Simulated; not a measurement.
**NbRh: enthalpy under pressure, worked through**

All numbers below come from an electronic-structure code, DFT PBEsol, scalar-relativistic, plane waves, PAW. Run with 420 eV cutoff, 14×14×12 k-mesh, Gaussian smearing of 0.10 eV, no spin polarisation.

The relaxed crystal:

```
Nb Rh
1.0
     2.82744    0.00000    0.00000
     0.00000    2.82744    0.00000
     0.00000    0.00000    3.83415
Nb Rh
1 1
Direct
  0.00000 0.00000 0.00000
  0.50000 0.50000 0.50000
```

Cell and atoms were relaxed at each target pressure within the start's symmetry (P4/mmm), at zero temperature; other phases can be more stable under pressure. H = E + PV with P the target; E is the free energy at the smearing used, whose derivative the pressure is, per atom and counted from zero pressure. The mesh named is that at zero pressure; some other pressures ran on another.

| P (GPa) | V (Å³/atom) | E − E0 (meV) | H − H0 (meV) |
| --- | --- | --- | --- |
| 0 | 15.326 | 0.0 | 0.0 |
| 1 | 15.264 | 0.2 | 95.5 |
| 4 | 15.081 | 3.0 | 379.5 |
| 12 | 14.652 | 24.2 | 1121.6 |
| 25 | 14.066 | 90.9 | 2285.8 |
| 50 | 13.193 | 291.2 | 4408.3 |
| 90 | 12.201 | 716.8 | 7570.7 |

Problem. Thermodynamics gives dH/dP = V along a relaxed path. Integrate V over P by the trapezoid rule and compare with the computed enthalpies.

Solution. With 1 eV/Å³ = 160.22 GPa, each step adds the mean volume times ΔP / 160.22:
| P (GPa) | ∫V dP (meV) | H − H0 (meV) | difference (meV) |
| --- | --- | --- | --- |
| 1 | 95.5 | 95.5 | 0.0 |
| 4 | 379.6 | 379.5 | 0.0 |
| 12 | 1121.9 | 1121.6 | 0.3 |
| 25 | 2287.0 | 2285.8 | 1.1 |
| 50 | 4413.7 | 4408.3 | 5.4 |
| 90 | 7583.6 | 7570.7 | 12.9 |

V(P) curves upward, so the trapezoid rule runs high; integrating a smooth curve through the same points puts that excess at about 12.5 meV at 90 GPa, against the 12.9 meV found.

Problem. At 90 GPa, how much of the enthalpy change is stored energy and how much is the PV term?

Solution. E rises by 717 meV/atom and PV is 90 × 12.201 / 160.22 = 6854 meV/atom, so PV makes 91 % of ΔH. So between rival structures at high pressure a small difference in volume can outweigh the difference in energy: 1 % of this volume is worth 68.5 meV/atom at this pressure.

Problem. What bulk modulus do the lowest pressures give, and how is the compression shared among the axes?

Solution. From the pressures that the runs reached, -1.02 GPa (15.391 Å³) and 0.98 GPa (15.264 Å³), B = −ΔP/Δln V = 2.00 / 0.0083 = 241 GPa, a mean over that range. The linear compressibilities −Δln(length)/ΔP are 1.53 along a, 1.53 along b, 1.09 along c (in TPa⁻¹). With fixed angles they add up to 1/B: 4.14 against 4.14. Softest: a and b, at 37 % of the volume change per axis.

Timing: 8 of the runs behind this (inputs of 2 atoms) took 30 to 46 s of wall time each (median 36 s), on one thread of Arm Neoverse V1 (where recorded). Of these: PBEsol cell relaxation, 46 s. Launch command of the longest: `dft run input.yaml --threads 1 --pin off --max-ram 3072MiB --backend cpu --events-out ev --progress --plain --runs-dir out`. Some hosts were shared, so the times are rough. The program was a development build.
